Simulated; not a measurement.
A single-point calculation of PtSeS (P3m1) from a database structure with a plane-wave code, at the level r2SCAN. The cell was relaxed with r2SCAN+rVV10 and then strained, so it isn't that functional's minimum.

Input (YAML):
```yaml
crystal:
  lattice:
    - [3.6419183346, 0.0, 0.0]
    - [-1.8209591673, 3.1539937962, 0.0]
    - [0.0, 0.0, 5.1721003845]
  atoms:
    - { symbol: Pt, position: [0.3333333333, 0.6666666667, 0.0079363736] }
    - { symbol: Se, position: [0.0, 0.0, 0.75170387] }
    - { symbol: S, position: [0.6666666667, 0.3333333333, 0.2403597564] }
kpoints:
  mp_grid: { grid: [12, 12, 6] }
  band_path:
    path:
      - [0.0, 0.0, 0.0]
      - [0.5, 0.0, 0.0]
      - [0.3333333333, 0.3333333333, 0.0]
      - [0.0, 0.0, 0.5]
      - [0.5, 0.0, 0.5]
      - [0.3333333333, 0.3333333333, 0.5]
      - [0.0, 0.25, 0.3333333333]
      - [0.0, 0.283854, 0.295573]
    npoints: 1
hamiltonian:
  xc: r2scan
scf:
  occupations: { method: fermi_dirac, width: 0.02 }
  n_extra_bands: 4
output:
  forces: true
  stress: true
  eigenvalues: true
  write_density: true
  write_potential: true
  elf: true
  volumetric_format: npy
```

Command: `dft run input.yaml --threads 4 --pin off --max-ram 4608MiB --backend cpu --events-out ev --progress --plain --runs-dir out`. Wall time 12 s on 4 threads of Intel(R) Xeon(R) Processor @ 2.70GHz, on a shared host, load about 0.9 per core; peak host memory 0.64 GiB.

**Question.** What will the output look like, and what does it show?

**Answer.** The log, with set-up remarks and timings taken out:
```
scf.n_extra_bands = 4 over 20 filled bands (N_el = 40.0): the run solves 24 bands
Pseudopotential: Pt, paw, valence charge 18, recommended cutoff 500 eV (meta_gga)
Pseudopotential: Se, paw, valence charge 16, recommended cutoff 500 eV (meta_gga)
Pseudopotential: S, paw, valence charge 6, recommended cutoff 500 eV (meta_gga)
Functional definition: r2SCAN
Crystal: 3 atoms, lattice volume = 59.410 Å³
Basis set: ecut = 500 eV, 1531 PW (Γ)
Symmetry: 6 space group operations
Space group: P3m1 (ITA 156)
k-points: 100 of 864 (time reversal used)
SCF converged after 7 iterations
Free energy (F): -18922.031034 eV
Fermi energy:    11.727090 eV
--- Forces (eV/Å), atoms counted from 1 ---
  atom   1  Pt      0.00000      0.00000      0.00040
  atom   2  Se      0.00000      0.00000      0.04020
  atom   3  S       0.00000      0.00000    -0.04054
--- Stress (GPa, compression-positive) ---
        1.283376       0.000000       0.000000
        0.000000       1.283376       0.000000
        0.000000       0.000000       1.354508
  P = ⅓ Tr σ = 1.3071 GPa (13.071 kbar)
```
The trailing digits, and the zero of the energies, depend on the potentials and thresholds.

The file bands.tsv (bands near the Fermi energy, numbered from 0, rounded):
```tsv
# k_distance	band_15	band_16	band_17	band_18	band_19	band_20	band_21	band_22	band_23
# fermi_ev = 11.727090
# [0, 0, 0] at k_distance = 0.000000
# [0.5, 0, 0] at k_distance = 0.996068
# [0.3333333333, 0.3333333333, 0] at k_distance = 1.571148
# [0, 0, 0.5] at k_distance = 2.871847
# [0.5, 0, 0.5] at k_distance = 3.867915
# [0.3333333333, 0.3333333333, 0.5] at k_distance = 4.442995
# [0, 0.25, 0.3333333333] at k_distance = 5.230237
# [0, 0.283854, 0.295573] at k_distance = 5.311801
# levels_relative_to = fermi_ev
0.000	-4.279	-2.706	-1.331	-1.331	-0.137	1.684	1.684	4.405	5.120
0.996	-3.790	-3.743	-3.525	-3.523	-3.008	0.990	2.254	5.109	6.349
1.571	-4.949	-4.040	-3.041	-2.049	-1.853	0.150	0.427	4.632	8.105
2.872	-4.302	-3.074	-1.728	-1.633	-1.633	2.310	2.310	5.377	6.850
3.868	-3.725	-3.714	-3.336	-3.056	-1.742	1.252	1.769	4.740	5.297
4.443	-4.636	-4.301	-3.839	-2.639	-2.476	1.567	2.080	6.655	7.732
5.230	-4.541	-3.569	-1.759	-1.544	-0.664	0.226	1.147	4.717	6.568
5.312	-4.506	-3.643	-1.923	-1.751	-0.662	0.106	1.188	4.586	6.348
```
In order the rows are Γ, M, K, A, L, H, (0, 1/4, 1/3), (0, 0.284, 0.296).

Planar averages along the third cell vector, from rho_z.tsv and v_z.tsv (valence density with its augmentation; electrostatic potential energy of an electron, of which only differences have a meaning):
```csv
z (Å),ρ (e/Å³),v_es (eV)
0.00,1.456,-2.28
0.39,1.138,-0.55
0.65,0.759,1.60
1.03,0.451,4.51
1.29,0.367,5.66
1.68,0.297,8.54
2.07,0.162,13.62
2.33,0.098,15.07
2.72,0.090,14.92
2.97,0.144,13.26
3.36,0.404,9.38
3.75,1.501,7.86
4.01,1.597,7.14
4.40,0.684,4.57
4.65,0.802,1.49
5.04,1.362,-1.82
```

With r2SCAN the valence top lies at Γ and the conduction bottom at k = (0, 0.284, 0.296), 0.24 eV higher; the smallest vertical gap, at k = (0, 0.284, 0.296), is 0.77 eV. With the atoms held, the mean pressure is +1.31 GPa (compression positive). The largest force is 0.04 eV/Å.

(Simulation; spin polarisation is off.)

No spin-orbit coupling is included; it can move band edges with weight on the heavy atoms by tenths of an eV.
